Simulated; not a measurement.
All cells below were computed with r2SCAN (plane-wave PAW, no spin polarisation, atoms fixed as given).

**Question.** Which of them gave these results: gap on the mesh 4.56 eV, pressure 1.0 GPa, largest force 0.00 eV/Å, largest positive Bader charge +0.81 e?
A.
BAs (500 eV, 9×9×9 mesh on the cell that ran, as a rule the primitive one, fermi-dirac 0.1 eV)
```
B As
1.0
     0.00000    2.40645    2.40645
     2.40645    0.00000    2.40645
     2.40645    2.40645    0.00000
B As
1 1
Cartesian
  0.0000 0.0000 0.0000
  1.2032 1.2032 1.2032
```
B.
YSi2Rh2 (500 eV, 11×11×11 mesh on the cell that ran, as a rule the primitive one, fermi-dirac 0.1 eV)
Space group I4/mmm (No. 139). a = 4.055 Å, b = 4.055 Å, c = 9.978 Å, α = 90.00°, β = 90.00°, γ = 90.00°
| atom | site | symmetry | x | y | z |
| --- | --- | --- | --- | --- | --- |
| Y | 2a | 4/mmm | 0.0000 | 0.0000 | 0.0000 |
| Si | 4e | 4mm | 0.0000 | 0.0000 | 0.3750 |
| Rh | 4d | -4m2 | 0.0000 | 0.5000 | 0.2500 |
C.
CsI (500 eV, 6×6×6 mesh on the cell that ran, as a rule the primitive one, cold 0.0101 eV)
Space group Pm-3m (No. 221). a = 4.507 Å, b = 4.507 Å, c = 4.507 Å, α = 90.00°, β = 90.00°, γ = 90.00°
```json
{"atom": "Cs", "site": "1a", "symmetry": "m-3m", "x": "0.0000", "y": "0.0000", "z": "0.0000"}
{"atom": "I", "site": "1b", "symmetry": "m-3m", "x": "0.5000", "y": "0.5000", "z": "0.5000"}
```

**Answer.** C. The others gave YSi2Rh2: no gap, -0.8 GPa; BAs: gap 1.45 eV, -2.5 GPa.

Origins: CsI, a known structure type with other elements, at an estimated volume; YSi2Rh2, a database entry at a rescaled volume; BAs, a known structure type with other elements, at an estimated volume. Caveats for one or more cells: no spin-orbit coupling, which can shift this gap by tenths of an eV.

Timing: 3 timed runs behind this (inputs of 2 to 5 atoms) needed 11 to 75 s of wall time each, on one thread (processor not recorded). The program was a development build.
